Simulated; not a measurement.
## VO2 under changes of volume

One of the cells (12.336 Å³/atom); the others are scaled copies at fixed shape and fractional positions:

```xyz
3
Lattice="2.5121 -1.5336 0.0000 2.5121 1.5336 0.0000 -1.5529 0.0000 4.8032" Properties=species:S:1:pos:R:3 pbc="T T T"
V     0.0000    0.0000    0.0000
O     0.0740    0.0000    3.8374
O     3.3972    0.0000    0.9658
```

The cell comes from a database or a generator and needn't be the stable form of this composition.

```yaml
Program: an electronic-structure code
Functional: PBEsol
Potentials_or_basis: all-electron LAPW, scalar-relativistic
Cutoff: 411 eV (chosen from the basis error)
Basis_error_allowed: 0.002 eV/atom
k_mesh: 10 × 10 × 6
Occupations: fermi-dirac, width 0.05 eV
Spin: collinear spin, ferromagnetic start
Starting_moments: "[2.0, 0.0, 0.0] μB"
```

```tsv
volume (Å³/atom)	energy over the lowest point (meV/atom)	pressure (GPa)	largest force (eV/Å)
11.596	0.00	-2.5	0.516
11.843	7.00	-6.4	0.454
12.090	?	?	?
12.336	37.55	-13.1	0.802
12.583	59.91	-15.9	1.029
12.830	86.31	-18.3	1.249
13.077	116.30	-20.5	1.457
```

**Question.** What does the run at 12.090 Å³/atom give?

**Answer.** Energy over the lowest point 19.72 meV/atom; pressure -9.9 GPa; largest force 0.589 eV/Å.

Worked out: A Birch-Murnaghan fit of order 3 (a polynomial in V^(-2/3)) to the other rows has its minimum at 11.45 Å³/atom, just outside them, with B0 = V·E''(V) = 208 GPa and B' = 4.5 at fixed shape and positions, which overstates the stiffness. It gives 19.76 meV/atom at 12.090 Å³/atom, against the run's 19.72, and -dE/dV = -10.0 GPa, against -9.9.

Energies are extrapolated to zero smearing.

Caveats: forces of over 1 eV/Å show positions far from the minimum, so gaps and moduli don't describe the material at rest (some runs).

Time and hardware: 7 timed runs behind this (PBEsol single point; inputs of 3 atoms) took 23 to 24 s of wall time each (median 24 s), on 4 threads of Intel Xeon Platinum 8488C (Sapphire Rapids). Launch command: `dft run input.yaml --threads 4 --pin off --max-ram 12288MiB --backend cpu --events-out ev --progress --plain --runs-dir out`. The hosts were shared, so the times are rough. The program was a development build.
